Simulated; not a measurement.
Method: DFT PBE, scalar-relativistic, plane waves, PAW. All cells share a 420 eV cutoff and Γ-centred k meshes spaced at most 0.3 Å⁻¹ (0.19 for metals, 2π included).

These are static lattice energies at zero pressure. Only the structures computed here compete, so a lower one can exist. For metals, differences of a few meV/atom aren't resolved. Magnetic atoms first started from parallel or listed moments, and other orders weren't tried. The functional can misorder magnetic and non-magnetic phases.

(1) Order these relaxed structures of GaFe3 by energy, lowest first, with the energy over the lowest of them.
A.

```cif
data_structure
_symmetry_space_group_name_H-M 'Pm-3m'
_symmetry_Int_Tables_number 221
_cell_length_a 3.6556
_cell_length_b 3.6556
_cell_length_c 3.6556
_cell_angle_alpha 90.000
_cell_angle_beta 90.000
_cell_angle_gamma 90.000
_cell_volume 48.85
loop_
_atom_site_label
_atom_site_type_symbol
_atom_site_symmetry_multiplicity
_atom_site_Wyckoff_symbol
_atom_site_fract_x
_atom_site_fract_y
_atom_site_fract_z
_atom_site_occupancy
Ga1 Ga 1 a 0.00000 0.00000 0.00000 1
Fe1 Fe 3 c 0.00000 0.50000 0.50000 1
```

B.

```cif
data_structure
_symmetry_space_group_name_H-M 'P6_3/mmc'
_symmetry_Int_Tables_number 194
_cell_length_a 5.1763
_cell_length_b 5.1763
_cell_length_c 4.1881
_cell_angle_alpha 90.000
_cell_angle_beta 90.000
_cell_angle_gamma 120.000
_cell_volume 97.18
loop_
_atom_site_label
_atom_site_type_symbol
_atom_site_symmetry_multiplicity
_atom_site_Wyckoff_symbol
_atom_site_fract_x
_atom_site_fract_y
_atom_site_fract_z
_atom_site_occupancy
Ga1 Ga 2 d 0.33333 0.66667 0.75000 1
Fe1 Fe 6 h 0.84024 0.15976 0.75000 1
```

C.

```cif
data_structure
_symmetry_space_group_name_H-M 'Fm-3m'
_symmetry_Int_Tables_number 225
_cell_length_a 5.7583
_cell_length_b 5.7583
_cell_length_c 5.7583
_cell_angle_alpha 90.000
_cell_angle_beta 90.000
_cell_angle_gamma 90.000
_cell_volume 190.94
loop_
_atom_site_label
_atom_site_type_symbol
_atom_site_symmetry_multiplicity
_atom_site_Wyckoff_symbol
_atom_site_fract_x
_atom_site_fract_y
_atom_site_fract_z
_atom_site_occupancy
Ga1 Ga 4 a 0.00000 0.00000 0.00000 1
Fe1 Fe 4 b 0.50000 0.00000 0.00000 1
Fe2 Fe 8 c 0.25000 0.25000 0.75000 1
```

Results:

(1) A (0 meV/atom), B (14 meV/atom), C (39 meV/atom).

Timing: 7 of the runs behind this (PBE cell relaxation) needed 12 s to 8.1 min of wall time each (median 2.3 min), on 1 to 2 threads of various AMD EPYC and Arm Neoverse processors (where recorded). Launch command of the longest: `dft run input.yaml --threads 1 --pin off --max-ram 2560MiB --backend cpu --events-out ev --progress --plain --runs-dir out`. Some hosts were shared with other jobs. The program was a development build.
